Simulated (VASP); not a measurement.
# GaAs (P6_3mc) in VASP: a series of runs

The runs below take GaAs through relaxation of cell and atoms, with PBEsol.

Everything below comes from runs of VASP 6.6.1. Logs are shortened: lines on timing, memory, paths and dates and some standing lists are left out, and cuts for length are marked.

## (1) The structure

The structure is hexagonal, space group P6_3mc (No. 186). The conventional cell has a = 3.994 Å, b = 3.994 Å, c = 6.586 Å, α = 90.00°, β = 90.00°, γ = 120.00°. Ga (site symmetry 3m) is surrounded by 4 As at 2.45 to 2.46 Å. Around As (site symmetry 3m) lie 4 Ga at 2.45 to 2.46 Å.

Measurements of this composition are mostly on another form, of space group No. 216.

## (2) Relaxation of cell and atoms, PBEsol

Contents of INCAR:

```
SYSTEM = GaAs
ALGO = Normal
EDIFF = 1E-6
EDIFFG = -0.01
ENCUT = 600
GGA = PS
IBRION = 2
ISIF = 3
ISMEAR = 0
LASPH = .True.
LCHARG = .False.
LREAL = .False.
LWAVE = .False.
NELM = 80
NSW = 90
PREC = Accurate
SIGMA = 0.03
```

Contents of KPOINTS:

```
k-points
0
Gamma
  12 12 5
  0 0 0
```

Contents of POSCAR:

```
GaAs
1.0
    3.9935904400      0.0000000000      0.0000000000
   -1.9967952200      3.4585507800      0.0000000000
    0.0000000000      0.0000000000      6.5861091900
Ga As
2 2
Direct
    0.3333333300      0.6666666700      0.9999841000
    0.6666666700      0.3333333300      0.4999841000
    0.3333333300      0.6666666700      0.3740159000
    0.6666666700      0.3333333300      0.8740159000
```

Potentials or basis: VASP PAW PBE potentials, release 64 (Ga_d, As).

Command:

```sh
cat potpaw_PBE.64/Ga_d/POTCAR potpaw_PBE.64/As/POTCAR > POTCAR
mpirun -np 1 vasp_std > vasp.out
```

OUTCAR:

```text
SYSTEM = GaAs
   EDIFF = 1E-6
   EDIFFG = -0.01
   ENCUT = 600
   GGA = PS
   IBRION = 2
   ISIF = 3
   ISMEAR = 0
   LASPH = .True.
   LREAL = .False.
   NELM = 80
   NSW = 90
   PREC = Accurate

 ion  position               nearest neighbor table
   1  0.333  0.667  1.000-   4 2.45   4 2.45   4 2.45   3 2.46
   2  0.667  0.333  0.500-   3 2.45   3 2.45   3 2.45   4 2.46
   3  0.333  0.667  0.374-   2 2.45   2 2.45   2 2.45   1 2.46
   4  0.667  0.333  0.874-   1 2.45   1 2.45   1 2.45   2 2.46

  LATTYP: Found a hexagonal cell.
 ALAT       =     3.9935904400
 C/A-ratio  =     1.6491699109

  Lattice vectors:

 A1 = (   3.9935904400,   0.0000000000,   0.0000000000)
 A2 = (  -1.9967952200,   3.4585507800,   0.0000000000)
 A3 = (   0.0000000000,   0.0000000000,   6.5861091900)

Analysis of symmetry for initial positions (statically):
=====================================================================
 Subroutine PRICEL returns:
 Original cell was already a primitive cell.

 Routine SETGRP: Setting up the symmetry group for a
 hexagonal supercell.

 Subroutine GETGRP returns: Found 12 space group operations
 (whereof  6 operations were pure point group operations)
 out of a pool of 24 trial point group operations.

The static configuration has the point symmetry C_3v.
 The point group associated with its full space group is C_6v.

Analysis of symmetry for dynamics (positions and initial velocities):
=====================================================================
 Subroutine PRICEL returns:
 Original cell was already a primitive cell.

 Routine SETGRP: Setting up the symmetry group for a
 hexagonal supercell.

 Subroutine GETGRP returns: Found 12 space group operations
 (whereof  6 operations were pure point group operations)
 out of a pool of 24 trial point group operations.

The dynamic configuration has the point symmetry C_3v.
 The point group associated with its full space group is C_6v.

 Subroutine INISYM returns: Found 12 space group operations
 (whereof  6 operations are pure point group operations),
 and found     1 'primitive' translations

----------------------------------------------------------------------------------------

                                     Primitive cell

  volume of cell :      90.9676

  direct lattice vectors                    reciprocal lattice vectors
     3.993590440  0.000000000  0.000000000     0.250401240  0.144569223  0.000000000
    -1.996795220  3.458550780  0.000000000     0.000000000  0.289138447  0.000000000
     0.000000000  0.000000000  6.586109190     0.000000000  0.000000000  0.151834713

  length of vectors
     3.993590440  3.993590446  6.586109190     0.289138447  0.289138447  0.151834713

  position of ions in fractional coordinates (direct lattice)
     0.333333330  0.666666670  0.999984100
     0.666666670  0.333333330  0.499984100
     0.333333330  0.666666670  0.374015900
     0.666666670  0.333333330  0.874015900

  ion indices of the primitive-cell ions
   primitive index   ion index
                 1           1
                 2           2
                 3           3
                 4           4

----------------------------------------------------------------------------------------

 KPOINTS: k-points

Automatic generation of k-mesh.
 Grid dimensions read from file:
 generate k-points for:   12   12    5

 Generating k-lattice:

  Cartesian coordinates                     Fractional coordinates (reciprocal lattice)
     0.020866770  0.012047435  0.000000000     0.083333333  0.000000000  0.000000000
     0.000000000  0.024094871  0.000000000     0.000000000  0.083333333  0.000000000
     0.000000000  0.000000000  0.030366943     0.000000000  0.000000000  0.200000000

  Length of vectors
     0.024094871  0.024094871  0.030366943

  Shift w.r.t. Gamma in fractional coordinates (k-lattice)
     0.000000000  0.000000000  0.000000000

 Subroutine IBZKPT returns following result:
 ===========================================

 Found     57 irreducible k-points:

 Following reciprocal coordinates:
            Coordinates               Weight
  0.000000  0.000000  0.000000      1.000000
  0.083333 -0.000000  0.000000      6.000000
  0.166667  0.000000  0.000000      6.000000
  0.250000  0.000000  0.000000      6.000000
  0.333333 -0.000000  0.000000      6.000000
  0.416667  0.000000  0.000000      6.000000
[... 16 lines left out ...]
  0.250000  0.000000  0.200000     12.000000
  0.333333 -0.000000  0.200000     12.000000
 [... further k-points ...]
   k-points           NKPTS =     57   k-points in BZ     NKDIM =     57   number of bands    NBANDS=     22
   number of dos      NEDOS =    301   number of ions     NIONS =      4
   total plane-waves  NPLWV =  55296
   dimension x,y,z NGX =    32 NGY =   32 NGZ =   54
   dimension x,y,z NGXF=    64 NGYF=   64 NGZF=  108
   ions per type =               2   2
   NGX,Y,Z   is equivalent  to a cutoff of  13.32, 13.32, 13.63 a.u.
   NGXF,Y,Z  is equivalent  to a cutoff of  26.64, 26.64, 27.26 a.u.
 SYSTEM =  GaAs
   PREC   = accura    normal or accurate (medium, high low for compatibility)
   ISTART =      0    job   : 0-new  1-cont  2-samecut
   ICHARG =      2    charge: 1-file 2-atom 10-const
   ISPIN  =      1    spin polarized calculation?
   LNONCOLLINEAR =      F non collinear calculations
   LSORBIT =      F    spin-orbit coupling
   LASPH  =      T    aspherical Exc in radial PAW
   ENCUT  =  600.0 eV  44.10 Ry    6.64 a.u.   7.98  7.98 13.15*2*pi/ulx,y,z
   NELM   =     80;   NELMIN=  2; NELMDL= -5     # of ELM steps
   EDIFF  = 0.1E-05   stopping-criterion for ELM
   LREAL  =      F    real-space projection
   EDIFFG = -.1E-01   stopping-criterion for IOM
   NSW    =     90    number of steps for IOM
   IBRION =      2    ionic relax: 0-MD 1-quasi-New 2-CG
   NFREE  =      1    steps in history (QN), initial steepest desc. (CG)
   ISIF   =      3    stress and relaxation
   ISYM   =      2    0-nonsym 1-usesym 2-fastsym
   POTIM  = 0.5000    time-step for ionic-motion
   TEBEG  =    0.0;   TEEND  =   0.0 temperature during run
   PSTRESS=    0.0 pullay stress
   NELECT =      36.0000    total number of electrons
   NUPDOWN=      -1.0000    fix difference up-down
   EMIN   =  10.00;   EMAX   =-10.00  energy-range for DOS
   EFERMI =   0.00;   METHOD = LEGACY
   ISMEAR =     0;   SIGMA  =   0.03  broadening in eV -4-tet -1-fermi 0-gaus
   EFERMI_NEDOS =   21; number of points for ismear=-14 and -15
   IALGO  =     38    algorithm
   IMIX   =      4    mixing-type and parameters
     AMIX     =   0.40;   BMIX     =  1.00
     AMIX_MAG =   1.60;   BMIX_MAG =  1.00
  volume/ion in A,a.u.               =      22.74       153.47
  Fermi-wavevector in a.u.,A,eV,Ry     =   1.201933  2.271323 19.655549  1.444642
  Thomas-Fermi vector in A             =   2.337728
   LORBIT       =      0    0 simple, 1 ext, 2 COOP (PROOUT), +10 PAW based schemes
   GGA     = PS    functional components
   LHFCALC =     F    Hartree Fock is set to
   AEXX    =    0.0000 exact exchange contribution
   IVDW    =     0    specifies the selected vdW correction
   LEPSILON=     F    determine dielectric tensor
   LRPA    =     F    only Hartree local field effects (RPA)
 conjugate gradient relaxation of ions
 non-spin polarized calculation
 Gauss-broadening in eV      SIGMA  =   0.03
  energy-cutoff  :      600.00
  volume of cell :       90.97
 maximum number of plane-waves:      3060
 NGX is ok and might be reduce to    32
   NGX = 15   NGY = 15   NGZ = 27

--------------------------------------- Ionic step        1  -------------------------------------------

 number of electron      35.9999993 magnetization

 Free energy of the ion-electron system (eV)
  ---------------------------------------------------
  ext. energy  EPLUGINS =         0.00000000
  ---------------------------------------------------
  free energy    TOTEN  =       -18.14105118 eV

  energy without entropy =      -18.14105118  energy(sigma->0) =      -18.14105118

------------------------ aborting loop because EDIFF is reached ----------------------------------------

  FORCE on cell =-STRESS in cart. coord.  units (eV):
  Direction    XX          YY          ZZ          XY          YZ          ZX
  --------------------------------------------------------------------------------------
  -------------------------------------------------------------------------------------
  Total       -0.0865880     -0.0865880     -0.1231523      0.0000000      0.0000000     -0.0000000
  in kB       -1.5250422     -1.5250422     -2.1690348      0.0000000      0.0000000     -0.0000000
  external PRESSURE =      -1.7397064 kB  Pullay stress =       0.0000000 kB
[... 99 lines left out ...]
  energy  without entropy=      -18.1411679145  energy(sigma->0) =      -18.14116791

--------------------------------------- Ionic step        4  -------------------------------------------

 number of electron      35.9999994 magnetization

 Free energy of the ion-electron system (eV)
  ---------------------------------------------------
  ext. energy  EPLUGINS =         0.00000000
  ---------------------------------------------------
  free energy    TOTEN  =       -18.14116436 eV

  energy without entropy =      -18.14116436  energy(sigma->0) =      -18.14116436

 E-fermi :   4.0181     XC(G=0):  -9.7494

 val. band max:        3.8663089091   @ k =   0.0000   0.0000   0.0000
 cond. band min:       4.2976851521   @ k =   0.0000   0.0000   0.0000
 fundamental gap:      0.4313762430
 Fermi energy:         4.0180951565

 k-point     1 :       0.0000    0.0000    0.0000
  band No.  band energies     occupation
      1     -11.0856      2.00000
      2     -11.0057      2.00000
      3     -11.0026      2.00000
      4     -11.0026      2.00000
      5     -10.9901      2.00000
      6     -10.9901      2.00000
[... 574 lines left out ...]
      6     -10.9700      2.00000
[... 14 lines left out ...]
     21       7.4033      0.00000
     22       8.7675      0.00000

 [... further k-points ...]

------------------------ aborting loop because EDIFF is reached ----------------------------------------

  FORCE on cell =-STRESS in cart. coord.  units (eV):
  Direction    XX          YY          ZZ          XY          YZ          ZX
  --------------------------------------------------------------------------------------
  -------------------------------------------------------------------------------------
  Total        0.0335215      0.0335215      0.0391323      0.0000000     -0.0000000      0.0000000
  in kB        0.5920610      0.5920610      0.6911591      0.0000000     -0.0000000      0.0000000
  external PRESSURE =       0.6250937 kB  Pullay stress =       0.0000000 kB
[... 19 lines left out ...]
  FREE ENERGIE OF THE ION-ELECTRON SYSTEM (eV)
  ---------------------------------------------------
  free  energy   TOTEN  =       -18.1411643626 eV

  energy  without entropy=      -18.1411643626  energy(sigma->0) =      -18.14116436

 reached required accuracy - stopping structural energy minimisation
```

Wall time 4.1 min (1 thread of Intel Xeon Platinum 8259CL at 2.50GHz (Skylake/Cascade Lake), shared host); peak memory 0.32 GiB.

Results:

```yaml
Free_energy: -18.1412 eV
Relaxed_volume: 22.68 Å³/atom
Relaxed_cell: a = 3.990 Å, b = 3.990 Å, c = 6.578 Å, α = 90.00°, β = 90.00°, γ = 120.00°
Space_group_after_relaxing_to_0.05_Å: P6_3mc (No. 186)
Energy_gained_by_relaxing: 0.0 meV/atom
Ionic_steps: 4
Pressure_after_relaxing: 0.1 GPa
Band_gap_on_the_k_mesh: 0.43 eV, direct
```

Step by step:
```tsv
step	energy change (eV)	largest force (eV/Å)	pressure (GPa)	volume (Å³)
1	0.0000	0.0060	-0.17	90.97
2	-0.0001	0.0022	0.13	90.64
3	-0.0001	0.0021	-0.08	90.75
4	-0.0001	0.0007	0.06	90.71
```

Final structure:
```xyz
4
Lattice="3.9903 0.0000 0.0000 -1.9952 3.4557 0.0000 0.0000 0.0000 6.5784" Properties=species:S:1:pos:R:3 pbc="T T T"
Ga    0.0000    2.3038    0.0001
Ga    1.9952    1.1519    3.2893
As    0.0000    2.3038    2.4602
As    1.9952    1.1519    5.7494
```

Caveat: the PAW data sets were made with another functional, which shifts forces and pressure a little; an odd mesh through Γ misses points on the zone boundary, where band edges often lie. A hybrid or GW would open this gap; PBEsol tends to underestimate it.

(Part 1 of 2 ends here.)
